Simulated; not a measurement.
**GaP: stiffness from strained cells**

How stiff is the crystal, and how unevenly? Runs: cell and atoms relaxed (PAW); elastic constants (PAW); in-plane strain -0.02, out-of-plane length and atoms relaxed (PAW); in-plane strain -0.01, out-of-plane length and atoms relaxed (PAW); in-plane strain -0.005, out-of-plane length and atoms relaxed (PAW); in-plane strain +0.005, out-of-plane length and atoms relaxed (PAW); in-plane strain +0.01, out-of-plane length and atoms relaxed (PAW); in-plane strain +0.02, out-of-plane length and atoms relaxed (PAW).

Program: an electronic-structure code. Level of theory: DFT PBEsol, frozen-core PAW, scalar-relativistic unless said. These are calculated values, not measurements.

### 1 The starting structure

It takes space group F-43m (No. 216, cubic). Conventional cell: a = 5.451 Å, b = 5.451 Å, c = 5.451 Å, α = 90.00°, β = 90.00°, γ = 90.00°. Ga (site symmetry -43m) is surrounded by 4 P at 2.36 Å. Around P (site symmetry -43m) lie 4 Ga at 2.36 Å.

Structure file:

```cif
data_structure
_symmetry_space_group_name_H-M 'P 1'
_symmetry_Int_Tables_number 1
_cell_length_a 3.8541
_cell_length_b 3.8541
_cell_length_c 3.8541
_cell_angle_alpha 60.000
_cell_angle_beta 60.000
_cell_angle_gamma 90.000
_cell_volume 40.48
loop_
_atom_site_label
_atom_site_type_symbol
_atom_site_fract_x
_atom_site_fract_y
_atom_site_fract_z
_atom_site_occupancy
Ga1 Ga 0.00000 0.00000 0.00000 1
P1 P 0.75000 0.25000 0.50000 1
```

Cartesian axes are those of the input's lattice vectors. The structure goes back to a database entry.

### 2 Cell and atoms relaxed, PAW

File input.yaml:

```yaml
crystal:
  lattice:
    - [2.72525, 2.72525, 0.0]
    - [-2.72525, 2.72525, 0.0]
    - [0.0, 2.72525, 2.72525]
  atoms:
    - { symbol: Ga, position: [0.0, 0.0, 0.0] }
    - { symbol: P, position: [0.75, 0.25, 0.5] }
kpoints:
  mp_grid: { grid: [12, 12, 12] }
scf:
  occupations: { method: fermi_dirac, width: 0.05 }
hamiltonian:
  xc: pbesol
  pseudopotentials: { kind: paw }
relax:
  f_tol: 0.002
  max_steps: 80
  cell: {}
output:
  forces: true
  stress: true
  write_density: true
  write_potential: true
  elf: true
  volumetric_format: npy
```

Command:

```bash
> dft run input.yaml --threads 2 --pin off --max-ram 5120MiB --backend cpu --events-out ev --progress --plain --runs-dir out
```

### 3 Elastic constants, PAW

File input.yaml:

```yaml
crystal:
  lattice:
    - [2.71926412103, 2.71926412103, 0.0]
    - [-2.71926412103, 2.71926412103, 0.0]
    - [0.0, 2.71926412103, 2.71926412103]
  atoms:
    - { symbol: Ga, position: [0.0, 0.0, 0.0] }
    - { symbol: P, position: [0.75, 0.25, 0.5] }
kpoints:
  mp_grid: { grid: [8, 8, 8] }
scf:
  occupations: { method: fixed }
hamiltonian:
  xc: pbesol
  pseudopotentials: { kind: paw }
elastic:
  mode: relaxed_ion
  stencil: two_point
  amplitude: 0.005
```

### 4 In-plane strain -0.02, out-of-plane length and atoms relaxed, PAW

File input.yaml:

```yaml
crystal:
  lattice:
    - [2.66487883861, 2.66487883861, 0.0]
    - [-2.66487883861, 2.66487883861, 0.0]
    - [0.0, 2.66487883861, 2.75189529049]
  atoms:
    - { symbol: Ga, position: [0.0, 0.0, 0.0] }
    - { symbol: P, position: [0.75, 0.25, 0.5] }
kpoints:
  mp_grid: { grid: [8, 8, 8] }
scf:
  occupations: { method: fixed }
hamiltonian:
  xc: pbesol
  pseudopotentials: { kind: paw }
relax:
  f_tol: 0.002
  max_steps: 80
  cell: { fix: [a, b, gamma] }
output:
  forces: true
  stress: true
  write_density: true
  write_potential: true
  elf: true
  volumetric_format: npy
```

### 5 In-plane strain -0.01, out-of-plane length and atoms relaxed, PAW

File input.yaml:

```yaml
crystal:
  lattice:
    - [2.69207147982, 2.69207147982, 0.0]
    - [-2.69207147982, 2.69207147982, 0.0]
    - [0.0, 2.69207147982, 2.73557970576]
  atoms:
    - { symbol: Ga, position: [0.0, 0.0, 0.0] }
    - { symbol: P, position: [0.75, 0.25, 0.5] }
kpoints:
  mp_grid: { grid: [8, 8, 8] }
scf:
  occupations: { method: fixed }
hamiltonian:
  xc: pbesol
  pseudopotentials: { kind: paw }
relax:
  f_tol: 0.002
  max_steps: 80
  cell: { fix: [a, b, gamma] }
output:
  forces: true
  stress: true
```

### 6 In-plane strain -0.005, out-of-plane length and atoms relaxed, PAW

Edit input.yaml of step 5 so:

```diff
@@ -2,5 +2,5 @@
   lattice:
-    - [2.69207147982, 2.69207147982, 0.0]
-    - [-2.69207147982, 2.69207147982, 0.0]
-    - [0.0, 2.69207147982, 2.73557970576]
+    - [2.70566780043, 2.70566780043, 0.0]
+    - [-2.70566780043, 2.70566780043, 0.0]
+    - [0.0, 2.70566780043, 2.7274219134]
   atoms:
```

### 7 In-plane strain +0.005, out-of-plane length and atoms relaxed, PAW

Edit input.yaml of step 6 so:

```diff
@@ -2,5 +2,5 @@
   lattice:
-    - [2.70566780043, 2.70566780043, 0.0]
-    - [-2.70566780043, 2.70566780043, 0.0]
-    - [0.0, 2.70566780043, 2.7274219134]
+    - [2.73286044164, 2.73286044164, 0.0]
+    - [-2.73286044164, 2.73286044164, 0.0]
+    - [0.0, 2.73286044164, 2.71110632867]
   atoms:
```

### 8 In-plane strain +0.01, out-of-plane length and atoms relaxed, PAW

Edit input.yaml of step 7 so:

```diff
@@ -2,5 +2,5 @@
   lattice:
-    - [2.73286044164, 2.73286044164, 0.0]
-    - [-2.73286044164, 2.73286044164, 0.0]
-    - [0.0, 2.73286044164, 2.71110632867]
+    - [2.74645676224, 2.74645676224, 0.0]
+    - [-2.74645676224, 2.74645676224, 0.0]
+    - [0.0, 2.74645676224, 2.70294853631]
   atoms:
```

### 9 In-plane strain +0.02, out-of-plane length and atoms relaxed, PAW

Edit input.yaml of step 8 so:

```diff
@@ -2,5 +2,5 @@
   lattice:
-    - [2.74645676224, 2.74645676224, 0.0]
-    - [-2.74645676224, 2.74645676224, 0.0]
-    - [0.0, 2.74645676224, 2.70294853631]
+    - [2.77364940345, 2.77364940345, 0.0]
+    - [-2.77364940345, 2.77364940345, 0.0]
+    - [0.0, 2.77364940345, 2.68663295158]
   atoms:
```

(Steps that only read results are left out.)

Before running it: what results should come out? Wanted: C11; C12; C44; bulk, shear and Young's modulus; Debye temperature from sound speeds; universal anisotropy index.

The runs gave:

| quantity | value |
| --- | --- |
| C11 (PAW) | 135 GPa |
| C12 (PAW) | 60 GPa |
| C44 (PAW) | 67 GPa |
| bulk, shear and Young's modulus | 85, 53, 132 GPa |
| Debye temperature from sound speeds | 431 K |
| universal anisotropy index | 0.43 |

In words: All eigenvalues are positive, so the crystal is mechanically stable; by PAW K = 85 and G = 53 GPa, K/G = 1.60, on the brittle side of Pugh's rough line at 1.75, which was drawn for metals. Young's modulus runs from 98 to 160 GPa with direction. A measured bulk modulus of GaP is 87.5 GPa (“Phosphorous dimerization in GaP at high pressure”, 2017, arxiv:1709.06667); the calculated 85 GPa misses it by -2.8 %. The calculation is for a static lattice at 0 K; heat and zero-point motion mostly soften a crystal. Cautions: frozen-core PAW files fitted under PBE, their cores solved anew for the functional of the run; constants at zero field, no piezoelectric stiffening.

**Sources of the measured values.**

“Phosphorous dimerization in GaP at high pressure”, 2017, arxiv:1709.06667 reports, for a bulk crystal of GaP: bulk modulus 87.5 ± 0.6 GPa.

Wall time of the runs with 2 atoms in the input: PBEsol relaxation (7 runs), 3.5 to 6.5 s each; PBEsol elastic-constant run, 13 s. They ran on 2 threads of Arm Neoverse V2 or Intel Xeon 6975P-C (Granite Rapids). Each time covers all that its run computed. The hosts were shared with other jobs. The program was a development build.
